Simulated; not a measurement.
# Bands of LuHg

```
Lu Hg
1.0
     3.60700    0.00000    0.00000
     0.00000    3.60700    0.00000
     0.00000    0.00000    3.60700
Lu Hg
1 1
Direct
  0.50000 0.50000 0.50000
  0.00000 0.00000 0.00000
```

Atom numbers follow the list: Lu1, Hg2.

The cell is COD entry 1523433, as deposited and not checked against the literature; nothing was relaxed.

Spin–orbit coupling is left out, though it moves levels of the heavy atoms by tenths of an eV or more.

All numbers below come from DFT, r2SCAN, all-electron LAPW, scalar-relativistic.

Sampling and basis: a Γ-centred 10×10×10 k mesh, Fermi–Dirac smearing of 0.05 eV, basis error target 0.25 meV/atom, no spin polarisation.

Points in fractions of the reciprocal vectors of this cell: Γ (0, 0, 0), X (0, 0.5, 0), M (0.5, 0.5, 0), R (0.5, 0.5, 0.5). The path joins them by straight lines in the order Γ–X–M–Γ–R–X–R–M; legs that retrace an earlier one aren't tabulated. Energies are in eV from the Fermi level.

Problem. Is there a gap?

Solution. none: with an odd electron count and no spin polarisation the bands can't all be full, a metal in this set-up (spin order or a larger cell could open a gap).

Problem. List the levels between -8 and 6 eV at the symmetry points.

Solution. 
Γ: -7.80 (×3), -5.86 (×3), -5.86 (×3), -5.84, 0.58 (×2), 4.59 (×3), 4.66 (×3)
X: -7.98 (×2), -7.76, -6.03, -5.84 (×2), -5.83, -5.81 (×2), -5.79, -5.48, -4.71, 0.25, 1.31 (×2), 4.33, 5.52
M: -7.33, -5.88 (×2), -5.86, -5.85 (×2), -5.83, -5.83, -4.89, -1.15 (×2), 0.50, 3.54 (×2), 5.75
R: -7.31 (×2), -5.93, -5.86 (×3), -5.84 (×3), -2.25 (×3), -1.73, 5.50 (×3), 5.91 (×2)

Timing: the run behind this (2 atoms in its input) took 60 s of wall time on one thread of Intel Xeon Platinum 8259CL (Skylake/Cascade Lake), with a peak memory of 0.67 GiB. Command: `dft run input.yaml --threads 1 --pin off --max-ram 2048MiB --backend cpu --events-out ev --progress --plain --runs-dir out`. The host was shared, so the time is rough. The program was a development build.
